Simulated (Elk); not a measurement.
# WC (Fm-3m) in Elk: further runs

The runs below take WC through equation of state, with RPBE+D3, RPBE+D3(BJ), RPBE+D4.

Everything below comes from runs of Elk 11.2.3 (patched build). Logs are shortened: lines on timing, memory, paths and dates and some standing lists are left out, and cuts for length are marked.

**1. The crystal as given**

Symmetry: Fm-3m, No. 225, cubic system. Conventional cell: a = 4.385 Å, b = 4.385 Å, c = 4.385 Å, α = 90.00°, β = 90.00°, γ = 90.00°. W (site symmetry m-3m) has 6 C at 2.19 Å as nearest neighbours. C (site symmetry m-3m) has 6 W at 2.19 Å as nearest neighbours.

Measurements of this composition are mostly on another form, of space group No. 187.

**2. Equation of state, RPBE+D3**

The input, run.py:

```python
from ase.io import read
from dftd3.ase import DFTD3
from dftd4.ase import DFTD4
from ase.calculators.elk import ELK, ElkProfile

atoms = read("WC.xyz", format="extxyz")
params = {
    'tasks': [[0]],
    'xctype': [100, 117, 130],
    'ngridk': [7, 7, 7],
    'rgkmax': 8.0,
    'gmaxvr': 14.0,
    'lmaxapw': 9,
    'lmaxo': 8,
    'nrmtscf': 1.5,
    'nempty': 8,
    'epspot': 1e-06,
    'epsengy': 1e-05,
    'maxscl': 120,
    'stype': 3,
    'swidth': 0.001837466,
    'tforce': True,
}
atoms.calc = ELK(profile=ElkProfile(command="elk", sppath="./"), directory=".", **params)
print("forces (eV/A)")
print(atoms.get_forces().round(5))
print("energy (eV)", atoms.get_potential_energy())
for name, calc in [('D3', DFTD3(method='rpbe', damping='d3zero')), ('D3(BJ)', DFTD3(method='rpbe', damping='d3bj')), ('D4', DFTD4(method='rpbe'))]:
    copy = atoms.copy()
    copy.calc = calc
    print("dispersion", name, "energy (eV)", copy.get_potential_energy())
print("Fermi level (eV)", atoms.calc.get_fermi_level())
```

Potentials or basis: APW+lo.

Launch:

```sh
OMP_NUM_THREADS=4 python run.py
```

standard output:

```text
volume (A^3/atom)  free energy (eV/atom)
9.90960  -220477.107621
10.12044  -220477.125723
10.33128  -220477.132570
10.54212  -220477.129006
10.75297  -220477.116727
10.96381  -220477.095683
11.17465  -220477.067618
```

output_name:

```text
standard output
```

Run time: 1.7 min. Hardware: 4 threads of Arm Neoverse N1, shared host.

Results:

| Quantity | Value |
| --- | --- |
| Equilibrium volume | 10.36 Å³/atom (rough: see the caveat) |
| Bulk modulus | 374 GPa (rough) |

Energy against volume, from the lowest point:
```
volume (Å³/atom)  energy (meV/atom)
           9.910              24.95
          10.120               6.85
          10.331               0.00
          10.542               3.56
          10.753              15.84
          10.964              36.89
          11.175              64.95
```

Caveat: the basis is too light for moduli. Spin-orbit coupling is left out, which matters for the levels of W.

**3. Equation of state, RPBE+D3(BJ)**

run.py is that of step 2.

Potentials or basis: APW+lo.

Launch:

```sh
OMP_NUM_THREADS=4 python run.py
```

standard output:

```text
volume (A^3/atom)  free energy (eV/atom)
9.90960  -220479.405374
10.12044  -220479.377364
10.33128  -220479.339390
10.54212  -220479.292210
10.75297  -220479.237447
10.96381  -220479.174980
11.17465  -220479.106491
```

output_name:

```text
standard output
```

Run time: 1.7 min. Hardware: 4 threads of Arm Neoverse N1, shared host.

What came out:

* Equilibrium volume: 9.53 Å³/atom (rough: see the caveat)
* Bulk modulus: 472 GPa (rough)

Energy against volume, from the lowest point:
```
volume (Å³/atom)  energy (meV/atom)
           9.910               0.00
          10.120              28.01
          10.331              65.98
          10.542             113.16
          10.753             167.93
          10.964             230.39
          11.175             298.88
```

Caveat: the basis is too light for moduli; the minimum lies near or beyond the end of the volumes run. The run has no spin-orbit coupling, so splittings on W are missing.

**4. Equation of state, RPBE+D4**

run.py is that of step 3.

Launch:

```sh
OMP_NUM_THREADS=4 python run.py
```

Run time: 1.7 min. Hardware: 4 threads of Arm Neoverse N1, shared host.

The run converged. Its results:

- Equilibrium volume: 10.23 Å³/atom (rough: see the caveat)
- Bulk modulus: 384 GPa (rough)

Energy against volume, from the lowest point:
```
volume (Å³/atom)  energy (meV/atom)
           9.910              11.87
          10.120               0.13
          10.331               0.00
          10.542               9.46
          10.753              27.45
          10.964              54.03
          11.175              87.45
```

Caveat: the basis is too light for moduli. The run has no spin-orbit coupling, so splittings on W are missing.
